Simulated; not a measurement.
Input for the program (plane-wave DFT, PAW):

```yaml
crystal:
  lattice:
    - [3.3113230541, 0.0, 0.0]
    - [-1.6556615271, 2.867689885, 0.0]
    - [0.0, 0.0, 5.4817248409]
  atoms:
    - { symbol: Li, position: [0.6666666667, 0.3333333333, 0.384206731] }
    - { symbol: Li, position: [0.3333333333, 0.6666666667, 0.615793269] }
    - { symbol: Zr, position: [0.0, 0.0, 0.0] }
    - { symbol: "N", position: [0.6666666667, 0.3333333333, 0.7769767905] }
    - { symbol: "N", position: [0.3333333333, 0.6666666667, 0.2230232095] }
basis:
  ecutwfc: 500
kpoints:
  mp_grid: { grid: [9, 9, 6] }
hamiltonian:
  xc: r2scan
scf:
  occupations: { method: gaussian, width: 0.02 }
output:
  forces: true
  stress: true
  eigenvalues: true
relax:
  adjacent_minimum: "off"
  f_tol: 0.01
  max_steps: 30
  cell: { stress_tol: 0.1, fix: [volume] }
```

Launched with
```bash
dft run input.yaml --threads 1 --pin off --max-ram 2560MiB --backend cpu --events-out ev --progress --plain --runs-dir out
```

Theory: DFT r2SCAN, scalar-relativistic, plane waves, PAW.

From the run's log, abridged:

```
Pseudopotentials: kind: paw
Pseudopotential: Li, paw, valence charge 3, recommended cutoff 500 eV (meta_gga)
Pseudopotential: Zr, paw, valence charge 12, recommended cutoff 500 eV (meta_gga)
Pseudopotential: N, paw, valence charge 5, recommended cutoff 500 eV (meta_gga)
Functional definition: r2SCAN
Crystal: 5 atoms, lattice volume = 52.054 Å³
Basis set: ecut = 500 eV, 1303 PW (Γ), exchange–correlation on 100×100×160 points (64 copies of the dense FFT grid, shifted against one another)
Bands: 19, of which v1, the nominal top of the filled ones, is band 14 counted from 1 (13 counted from 0)
Symmetry: 12 space group operations
Space group: P-3m1 (ITA 164), of the structure as read, at distance tolerance 3.7e-5 Å
k-points: 62 of 486
Initial density: superposition of atomic densities (neutral atoms: chi_scale 0, normalization atom), corrected by the library's trained network
Initial wavefunctions: pseudopotential atomic-orbital guess
Functional: x = r2scan, c = r2scan; τ floored in thin density (d = 2e-4 eV/Å³)
SCF iter   1: F=—  HF=-5381.343203 eV  |F-HF|=—  |Δ(HF+E_count)|=         —  Δρ=1.05e-2  dr2=8.48e-2  dr2_τ=1.98e-1  ethr=1.77e-3  ⟨swp⟩=6.2  Hψ=5808  notcnv=0
SCF iter   2: F=—  HF=-5381.477430 eV  |F-HF|=—  |Δ(HF+E_count)|=   1.34e-1  Δρ=9.00e-3  dr2=4.25e-2  dr2_τ=8.42e-3  ethr=3.03e-4  ⟨swp⟩=2.8  Hψ=2530  notcnv=0  defer=62
SCF iter   3: F=—  HF=-5381.469148 eV  |F-HF|=—  |Δ(HF+E_count)|=   8.28e-3  Δρ=3.37e-3  dr2=4.22e-3  dr2_τ=2.42e-4  ethr=1.52e-4  ⟨swp⟩=2.0  Hψ=1783  notcnv=0  defer=62
SCF iter   4: F=—  HF=-5381.469136 eV  |F-HF|=—  |Δ(HF+E_count)|=   1.20e-5  Δρ=8.26e-4  dr2=5.93e-4  dr2_τ=3.64e-5  ethr=1.51e-5  ⟨swp⟩=2.0  Hψ=1746  notcnv=0  defer=62
SCF iter   5: F=—  HF=-5381.469037 eV  |F-HF|=—  |Δ(HF+E_count)|=   9.85e-5  Δρ=3.27e-4  dr2=8.38e-5  dr2_τ=2.25e-6  ethr=2.12e-6  ⟨swp⟩=2.2  Hψ=1319  notcnv=0  defer=62
SCF iter   6: F=—  HF=-5381.469023 eV  |F-HF|=—  |Δ(HF+E_count)|=   1.46e-5  Δρ=1.24e-4  dr2=1.09e-5  dr2_τ=4.39e-7  ethr=2.99e-7  ⟨swp⟩=2.0  Hψ=1341  notcnv=0  defer=62
SCF iter   7: F=—  HF=-5381.469021 eV  |F-HF|=—  |Δ(HF+E_count)|=   1.31e-6  Δρ=4.19e-5  dr2=1.23e-6  dr2_τ=9.28e-8  ethr=3.90e-8  ⟨swp⟩=2.0  Hψ=1604  notcnv=0  defer=62
SCF iter   8: F=—  HF=-5381.469021 eV  |F-HF|=—  |Δ(HF+E_count)|=   1.80e-7  Δρ=1.39e-5  dr2=1.40e-7  dr2_τ=2.62e-9  ethr=4.40e-9  ⟨swp⟩=2.4  Hψ=1493  notcnv=0  defer=62
SCF iter   9: F=-5381.469021 eV  HF=-5381.469021 eV  |F-HF|=1.51e-9  |Δ(HF+E_count)|=   2.02e-8  Δρ=1.62e-6  dr2=2.37e-9  dr2_τ=1.66e-11  ethr=3.57e-10  ⟨swp⟩=8.0  Hψ=4442  notcnv=0
SCF 1 converged in 9 iterations: F = -5381.469021 eV  dr2 = 2.37e-9
relax step   1: F+E_penalty+E_count = -5381.46902102 eV  Δ(F+E_penalty+E_count) = +0.000e0 eV  max|allowed force component| = 2.283e-1 eV/Å  Δτ_max = 0.0000 Å  P = -4.835 GPa  Ω = 52.054 Å³  fix = [volume]  reactions: volume -4.835 GPa (9 SCF iters, dr2 threshold 1.00e-7 eV, accepted)
Basis set: ecut = 500 eV, 1305 PW (Γ), exchange–correlation on 100×100×160 points (64 copies of the dense FFT grid, shifted against one another)
Initial density: handed on by an earlier stage of this run
Initial wavefunctions: those handed on with the density
SCF iter   1: F=—  HF=-5381.473087 eV  |F-HF|=—  |Δ(HF+E_count)|=         —  Δρ=8.53e-4  dr2=1.46e-3  dr2_τ=8.37e-3  ethr=5.00e-6  ⟨swp⟩=2.0  Hψ=5934  notcnv=0
SCF iter   2: F=—  HF=-5381.472575 eV  |F-HF|=—  |Δ(HF+E_count)|=   5.12e-4  Δρ=5.85e-4  dr2=5.29e-4  dr2_τ=3.69e-5  ethr=5.00e-6  ⟨swp⟩=2.0  Hψ=1860  notcnv=0
SCF iter   3: F=—  HF=-5381.472451 eV  |F-HF|=—  |Δ(HF+E_count)|=   1.24e-4  Δρ=2.42e-4  dr2=2.63e-5  dr2_τ=5.62e-6  ethr=1.89e-6  ⟨swp⟩=2.0  Hψ=1536  notcnv=0
SCF iter   4: F=—  HF=-5381.472452 eV  |F-HF|=—  |Δ(HF+E_count)|=   5.43e-7  Δρ=1.14e-4  dr2=3.85e-6  dr2_τ=6.03e-7  ethr=9.38e-8  ⟨swp⟩=2.1  Hψ=1551  notcnv=0
SCF iter   5: F=-5381.472455 eV  HF=-5381.472455 eV  |F-HF|=1.17e-7  |Δ(HF+E_count)|=   3.31e-6  Δρ=2.24e-5  dr2=1.10e-7  dr2_τ=1.86e-8  ethr=1.79e-9  ⟨swp⟩=3.0  Hψ=4708  notcnv=0
SCF 2 converged in 5 iterations: F = -5381.472455 eV  dr2 = 1.10e-7
relax step   2: F+E_penalty+E_count = -5381.47245534 eV  Δ(F+E_penalty+E_count) = -3.434e-3 eV  max|allowed force component| = 6.195e-2 eV/Å  Δτ_max = 0.0142 Å  P = -4.112 GPa  Ω = 52.054 Å³  energy of the carried Pulay correction = +1.031e-15 eV  fix = [volume]  reactions: volume -4.112 GPa (5 SCF iters, dr2 threshold 5.00e-7 eV, accepted)
Basis set: ecut = 500 eV, 1293 PW (Γ), exchange–correlation on 100×100×160 points (64 copies of the dense FFT grid, shifted against one another)
SCF iter   1: F=—  HF=-5381.473363 eV  |F-HF|=—  |Δ(HF+E_count)|=         —  Δρ=6.24e-4  dr2=5.88e-4  dr2_τ=4.73e-4  ethr=2.10e-6  ⟨swp⟩=2.0  Hψ=6532  notcnv=0
SCF iter   2: F=—  HF=-5381.473683 eV  |F-HF|=—  |Δ(HF+E_count)|=   3.20e-4  Δρ=4.89e-4  dr2=3.04e-4  dr2_τ=2.24e-5  ethr=2.10e-6  ⟨swp⟩=2.0  Hψ=2107  notcnv=0
SCF iter   3: F=—  HF=-5381.473614 eV  |F-HF|=—  |Δ(HF+E_count)|=   6.87e-5  Δρ=1.96e-4  dr2=1.79e-5  dr2_τ=2.52e-6  ethr=1.09e-6  ⟨swp⟩=2.0  Hψ=1535  notcnv=0
SCF iter   4: F=—  HF=-5381.473617 eV  |F-HF|=—  |Δ(HF+E_count)|=   2.81e-6  Δρ=8.84e-5  dr2=3.18e-6  dr2_τ=6.19e-7  ethr=6.38e-8  ⟨swp⟩=2.0  Hψ=1647  notcnv=0
SCF iter   5: F=-5381.473618 eV  HF=-5381.473618 eV  |F-HF|=7.68e-8  |Δ(HF+E_count)|=   9.94e-7  Δρ=2.08e-5  dr2=8.04e-8  dr2_τ=8.35e-9  ethr=1.79e-9  ⟨swp⟩=3.0  Hψ=4677  notcnv=0
the search or the solves at the SCF's close seem to have found levels that the self-consistency loop had missed (the run counts 1). By its estimate they hold under 1e-12 electrons; where the run keeps them, the occupations were computed again with them
SCF 3 converged in 5 iterations: F = -5381.473618 eV  dr2 = 8.04e-8
relax step   3: F+E_penalty+E_count = -5381.47361820 eV  Δ(F+E_penalty+E_count) = -1.163e-3 eV  max|allowed force component| = 6.028e-2 eV/Å  Δτ_max = 0.0044 Å  P = -3.877 GPa  Ω = 52.054 Å³  fix = [volume]  reactions: volume -3.877 GPa (5 SCF iters, dr2 threshold 5.00e-7 eV, accepted)
SCF iter   1: F=—  HF=-5381.474103 eV  |F-HF|=—  |Δ(HF+E_count)|=         —  Δρ=7.21e-4  dr2=7.75e-4  dr2_τ=1.72e-4  ethr=2.78e-6  ⟨swp⟩=1.0  Hψ=5697  notcnv=0
SCF iter   2: F=—  HF=-5381.474185 eV  |F-HF|=—  |Δ(HF+E_count)|=   8.24e-5  Δρ=5.36e-4  dr2=3.57e-4  dr2_τ=2.74e-5  ethr=2.77e-6  ⟨swp⟩=2.0  Hψ=1846  notcnv=0
SCF iter   3: F=—  HF=-5381.474108 eV  |F-HF|=—  |Δ(HF+E_count)|=   7.70e-5  Δρ=2.18e-4  dr2=1.89e-5  dr2_τ=3.80e-6  ethr=1.27e-6  ⟨swp⟩=2.0  Hψ=1538  notcnv=0
SCF iter   4: F=—  HF=-5381.474112 eV  |F-HF|=—  |Δ(HF+E_count)|=   3.99e-6  Δρ=9.48e-5  dr2=2.60e-6  dr2_τ=6.19e-7  ethr=6.74e-8  ⟨swp⟩=2.0  Hψ=1635  notcnv=0
SCF iter   5: F=-5381.474114 eV  HF=-5381.474114 eV  |F-HF|=1.35e-7  |Δ(HF+E_count)|=   1.74e-6  Δρ=1.97e-5  dr2=6.34e-8  dr2_τ=1.79e-8  ethr=8.11e-10  ⟨swp⟩=3.0  Hψ=4685  notcnv=0
SCF 4 converged in 5 iterations: F = -5381.474114 eV  dr2 = 6.34e-8
relax step   4: F+E_penalty+E_count = -5381.47411388 eV  Δ(F+E_penalty+E_count) = -4.957e-4 eV  max|allowed force component| = 1.446e-2 eV/Å  Δτ_max = 0.0107 Å  P = -3.716 GPa  Ω = 52.054 Å³  fix = [volume]  reactions: volume -3.716 GPa (5 SCF iters, dr2 threshold 2.27e-7 eV, accepted)
SCF iter   1: F=—  HF=-5381.474141 eV  |F-HF|=—  |Δ(HF+E_count)|=         —  Δρ=1.10e-4  dr2=1.80e-5  dr2_τ=3.94e-6  ethr=6.46e-8  ⟨swp⟩=1.0  Hψ=5534  notcnv=0
SCF iter   2: F=—  HF=-5381.474145 eV  |F-HF|=—  |Δ(HF+E_count)|=   3.63e-6  Δρ=8.12e-5  dr2=8.10e-6  dr2_τ=6.16e-7  ethr=6.42e-8  ⟨swp⟩=2.0  Hψ=1554  notcnv=0
SCF iter   3: F=—  HF=-5381.474141 eV  |F-HF|=—  |Δ(HF+E_count)|=   3.70e-6  Δρ=3.26e-5  dr2=4.74e-7  dr2_τ=8.46e-8  ethr=2.89e-8  ⟨swp⟩=2.0  Hψ=1540  notcnv=0
SCF iter   4: F=—  HF=-5381.474141 eV  |F-HF|=—  |Δ(HF+E_count)|=   1.01e-8  Δρ=1.33e-5  dr2=5.92e-8  dr2_τ=1.29e-8  ethr=1.69e-9  ⟨swp⟩=2.0  Hψ=1648  notcnv=0
SCF iter   5: F=-5381.474141 eV  HF=-5381.474141 eV  |F-HF|=2.96e-9  |Δ(HF+E_count)|=   2.05e-8  Δρ=2.93e-6  dr2=1.43e-9  dr2_τ=3.80e-10  ethr=4.67e-11  ⟨swp⟩=4.1  Hψ=3667  notcnv=0
SCF 5 converged in 5 iterations: F = -5381.474141 eV  dr2 = 1.43e-9
relax step   5: F+E_penalty+E_count = -5381.47414127 eV  Δ(F+E_penalty+E_count) = -2.740e-5 eV  max|allowed force component| = 5.454e-4 eV/Å  Δτ_max = 0.0019 Å  P = -3.729 GPa  Ω = 52.054 Å³  fix = [volume]  reactions: volume -3.729 GPa (5 SCF iters, dr2 threshold 1.31e-8 eV, accepted)
Basis set: ecut = 500 eV, 1293 PW (Γ), exchange–correlation on 100×100×180 points (64 copies of the dense FFT grid, shifted against one another)
Initial wavefunctions: pseudopotential atomic-orbital guess (no wavefunctions were taken with the density)
SCF iter   1: F=—  HF=-5381.474131 eV  |F-HF|=—  |Δ(HF+E_count)|=         —  Δρ=5.83e-5  dr2=4.55e-8  dr2_τ=1.08e-7  ethr=3.53e-8  ⟨swp⟩=3.0  Hψ=8944  notcnv=0
SCF iter   2: F=—  HF=-5381.474137 eV  |F-HF|=—  |Δ(HF+E_count)|=   6.31e-6  Δρ=2.90e-5  dr2=1.12e-8  dr2_τ=1.79e-7  ethr=1.63e-10  ⟨swp⟩=2.5  Hψ=2103  notcnv=0
SCF iter   3: F=—  HF=-5381.474139 eV  |F-HF|=—  |Δ(HF+E_count)|=   2.06e-6  Δρ=3.99e-6  dr2=7.60e-9  dr2_τ=1.62e-9  ethr=4.00e-11  ⟨swp⟩=2.8  Hψ=2091  notcnv=0
SCF iter   4: F=—  HF=-5381.474139 eV  |F-HF|=—  |Δ(HF+E_count)|=   7.50e-9  Δρ=1.27e-6  dr2=2.51e-10  dr2_τ=2.57e-10  ethr=2.71e-11  ⟨swp⟩=2.0  Hψ=1611  notcnv=0
SCF iter   5: F=-5381.474139 eV  HF=-5381.474139 eV  |F-HF|=5.05e-10  |Δ(HF+E_count)|=   5.85e-9  Δρ=3.51e-7  dr2=4.99e-11  dr2_τ=1.10e-11  ethr=1.00e-12  ⟨swp⟩=4.4  Hψ=4043  notcnv=0
SCF 6 converged in 5 iterations: F = -5381.474139 eV  dr2 = 4.99e-11
SCF converged after 5 iterations
Free energy (F): -5381.474139 eV
Harris-Foulkes:  -5381.474139 eV  (|F-HF|=5.05e-10)
Internal energy: -5381.474139 eV  (E = F + TS)
E sigma→0 (E₀):  -5381.474139 eV
Fermi energy:    10.159055 eV
--- Per-component energies (eV) ---
  E_band       = -270.224423
  E_kinetic    = 641.465222
  E_local      = -1355.109403  (includes V_loc(G=0)·N_el)
  E_nonlocal   = 99.086638
  E_hartree    = 442.288275
  E_xc         = -299.636975
  E_vxc        = -415.107078  (∫ρ·V_xc dr)
  E_paw        = -3270.368287  (= ΣΔE_a)
  E_vpaw       = -149.290246  (= ΣTr[D̂ρ^β])
  E_aug_tail   = -0.000165  (compensation charges beyond the density's cutoff)
  E_vtau       = 24.153884  (kinetic-family band-sum trace: ∫τ·v_τ [+ j·A + Jᵃ·Aᵃ] dr)
  E_ewald      = -1638.975573
  E_core_change = -0.223871  (= ΣΔE_core)
  E_smearing   =  0.000000  (= −TS)
--- Forces (eV/Å), atoms counted from 1 ---
  atom   1  Li     0.00000000     0.00000000    -0.00079733
  atom   2  Li     0.00000000     0.00000000     0.00079733
  atom   3  Zr     0.00000000     0.00000000     0.00000000
  atom   4  N      0.00000000     0.00000000    -0.00019340
  atom   5  N      0.00000000     0.00000000     0.00019340
--- Stress (GPa, compression-positive) ---
       -3.730138       0.000000       0.000000
        0.000000      -3.730138       0.000000
        0.000000       0.000000      -3.726728
  P = ⅓ Tr σ = -3.7290 GPa (-37.290 kbar)
--- Band table (eV; the first three rows and the last of 62) ---
  k-point 0: bands = ["-40.5811", "-36.7312", "-36.5822", "-18.0983", "-17.6041", "-17.6041", "-5.1106", "-3.5917", "4.5774", "6.2942", "6.2942", "8.6917", "9.0849", "9.0849", "12.3816", "12.3816", "13.0846", "14.4017", "16.2539"]
  k-point 1: bands = ["-40.5811", "-36.7316", "-36.5819", "-18.0983", "-17.6041", "-17.6041", "-5.0922", "-3.6259", "4.7544", "6.3102", "6.3102", "8.3368", "9.0400", "9.0400", "12.3652", "12.3652", "13.2457", "14.6605", "16.3832"]
  k-point 2: bands = ["-40.5811", "-36.7323", "-36.5813", "-18.0983", "-17.6041", "-17.6041", "-5.0530", "-3.6961", "5.2128", "6.3432", "6.3432", "7.5794", "8.9509", "8.9509", "12.3323", "12.3323", "13.5074", "15.3495", "16.6627"]
  k-point 61: bands = ["-40.4924", "-36.6492", "-36.6492", "-18.1278", "-18.1278", "-17.8863", "-3.9771", "-3.9771", "5.9077", "5.9077", "6.3232", "6.9832", "7.1492", "7.1492", "13.0266", "13.5740", "13.5740", "15.5121", "17.3676"]
--- Relaxed structure (5 steps of the walk, 5 accepted, 1 SCFs on fresh bases) ---
  F+E_penalty+E_count = -5381.47413942 eV   max|allowed force component| = 7.973e-4 eV/Å   (the final SCF, on the basis selected at the relaxed cell)
  cell:  # Å, volume = 52.0536 Å³
    - [3.30167082, 0.0, 0.0]
    - [-1.65083541, 2.85933081, 0.0]
    - [0.0, 0.0, 5.51382263]
  atoms:
    - { symbol: Li, position: [0.66666666, 0.33333333, 0.38135624] }
    - { symbol: Li, position: [0.33333333, 0.66666666, 0.61864375] }
    - { symbol: Zr, position: [0.0, 0.0, 0.0] }
    - { symbol: N, position: [0.66666666, 0.33333333, 0.77983495] }
    - { symbol: N, position: [0.33333333, 0.66666666, 0.22016504] }
```

The relaxation met its thresholds.

The run took 23 s on 1 thread of AMD EPYC 9R14 (Zen 4) (shared host), peak memory 0.57 GiB.